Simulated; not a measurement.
Rb$_{3}$AuO: a run of the program with trial settings.

```yaml
crystal:
  lattice:
    - [5.4895485449, -0.0350027718, -0.1556660128]
    - [-0.0350027718, 5.4288569413, 0.0209927612]
    - [-0.1556660128, 0.0209927612, 5.5626019895]
  atoms:
    - { symbol: Rb, position: [0.5, 0.5, 0.0] }
    - { symbol: Rb, position: [0.0, 0.5, 0.5] }
    - { symbol: Rb, position: [0.5, 0.0, 0.5] }
    - { symbol: Au, position: [0.0, 0.0, 0.0] }
    - { symbol: O, position: [0.5, 0.5, 0.5] }
basis:
  ecutwfc: 420
kpoints:
  mp_grid: { grid: [1, 1, 1] }
hamiltonian:
  xc: pbe
  dispersion: d3bj
scf:
  occupations: { method: tetrahedron }
output:
  forces: true
  stress: true
  eigenvalues: true
```

Command:

```bash
dft run input.yaml --threads 1 --pin off --max-ram 1331MiB --backend cpu --events-out ev --progress --plain --runs-dir out
```

Output, shortened (HF is the Harris–Foulkes energy, dr2 the density residual in eV):

```text
Warning: scf.occupations.method: one k-point leaves the tetrahedra no width, so the bands are filled by fermi_dirac at 0.0002 eV. In a gap the Fermi level, from which typed energy windows count, stands in the middle, and a product that sums over its own mesh keeps the tetrahedra and counts from the valence top. Type a smearing to choose the width, or fixed for an insulator
Pseudopotential: Rb, paw, valence charge 9, recommended cutoff 420 eV (normal)
Pseudopotential: Au, paw, valence charge 19, recommended cutoff 420 eV (normal)
Pseudopotential: O, paw, valence charge 6, recommended cutoff 420 eV (normal)
Crystal: 5 atoms, lattice volume = 165.636 Å³
Basis set: ecut = 420 eV, 3219 PW (Γ), exchange–correlation on 80×80×80 points (8 copies of the dense FFT grid, shifted against one another)
Bands: 32, of which v1, the nominal top of the filled ones, is band 26 counted from 1 (25 counted from 0)
Symmetry: 2 space group operations
Space group: P-1 (ITA 2), of the structure as read, at distance tolerance 5.5e-5 Å
k-points: 1
Initial density: superposition of atomic densities, corrected by the library's trained network
SCF iter   1: HF=-23519.556252 eV  Δρ=3.18e-2  dr2=2.38e0
SCF iter   2: HF=-23519.175079 eV  Δρ=2.71e-2  dr2=1.03e0
SCF iter   3: HF=-23519.076638 eV  Δρ=6.70e-3  dr2=1.69e-1
automatic band count: iteration 3 solves 31 bands in place of 32: the levels show a gap, and the empty bands left out lie too high to hold charge; the band table lists the bands solved (type scf.n_extra_bands for more)
SCF iter   4: HF=-23519.050047 eV  Δρ=4.34e-3  dr2=2.91e-2
automatic band count: iteration 4 solves 30 bands in place of 31: the levels show a gap, and the empty bands left out lie too high to hold charge; the band table lists the bands solved (type scf.n_extra_bands for more)
   ...
SCF iter   8: HF=-23519.046375 eV  Δρ=1.61e-5  dr2=1.14e-6
SCF iter   9: HF=-23519.046375 eV  Δρ=8.57e-6  dr2=1.97e-7
SCF iter  10: F=-23519.046375 eV  HF=-23519.046375 eV  Δρ=7.56e-7  dr2=1.75e-9
SCF 1 converged in 10 iterations: F = -23519.046375 eV  dr2 = 1.75e-9
SCF converged after 10 iterations
Free energy (F): -23519.046375 eV
E sigma→0 (E₀):  -23519.046375 eV
Fermi energy:    8.019530 eV
--- Forces (eV/Å), atoms counted from 1 ---
  atom   1  Rb     0.00000000     0.00000000     0.00000000
  atom   2  Rb     0.00000000     0.00000000     0.00000000
  atom   3  Rb     0.00000000     0.00000000     0.00000000
  atom   4  Au     0.00000000     0.00000000     0.00000000
  atom   5  O      0.00000000     0.00000000     0.00000000
--- Stress (GPa, compression-positive) ---
        2.812098       0.001135       0.044155
        0.001135       3.441852      -0.005492
        0.044155      -0.005492       2.179243
  P = ⅓ Tr σ = 2.8111 GPa (28.111 kbar)
```

These settings were drawn at random to show what each does; none of the numbers is a converged property of the crystal.

Wall time of the runs with 5 atoms in the input: PBE+D3(BJ) single point, 1.4 s; PBE single point, 3.9 s. They ran on one thread (processor not recorded). Each time covers all that its run computed. The program was a development build.
